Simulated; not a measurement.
Take a crystal in which Ir has been replaced by Rh on all its sites, with the cell rescaled by a rough guess (in some cases also distorted within its space group) and nothing relaxed:

```cif
data_structure
_symmetry_space_group_name_H-M 'P 1'
_symmetry_Int_Tables_number 1
_cell_length_a 3.3556
_cell_length_b 3.3556
_cell_length_c 3.3556
_cell_angle_alpha 90.000
_cell_angle_beta 90.000
_cell_angle_gamma 90.000
_cell_volume 37.78
loop_
_atom_site_label
_atom_site_type_symbol
_atom_site_fract_x
_atom_site_fract_y
_atom_site_fract_z
_atom_site_occupancy
Zr1 Zr 0.50000 0.50000 0.50000 1
Rh1 Rh 0.00000 0.00000 0.00000 1
```

All numbers below come from DFT PBEsol, scalar-relativistic, plane waves, PAW.

Plane waves to 420 eV, a k mesh through Γ of 12×12×12 on the computed 2-atom cell and Gaussian smearing (0.10 eV); no spin polarisation.

(1) Will this cell want to expand or contract, and how hard?

(2) Is it a metal on this mesh?

(3) What is its energy against the elements in their standard states?

## Answers

(1) The pressure is -13.8 GPa (positive in compression), so the cell would contract.

(2) Yes, a band crosses the Fermi level.

(3) -0.669 eV/atom at this unrelaxed geometry, with the elements in the same functional.

Cost: 3 timed runs behind this took 1.2 to 7 s of wall time each, on 1 to 4 threads (processor not recorded). Among them: PBEsol single point, 7 s on one thread. Launch command of the longest: `dft run input.yaml --threads 1 --pin off --max-ram 1331MiB --backend cpu --events-out ev --progress --plain --runs-dir out`. The program was a development build.
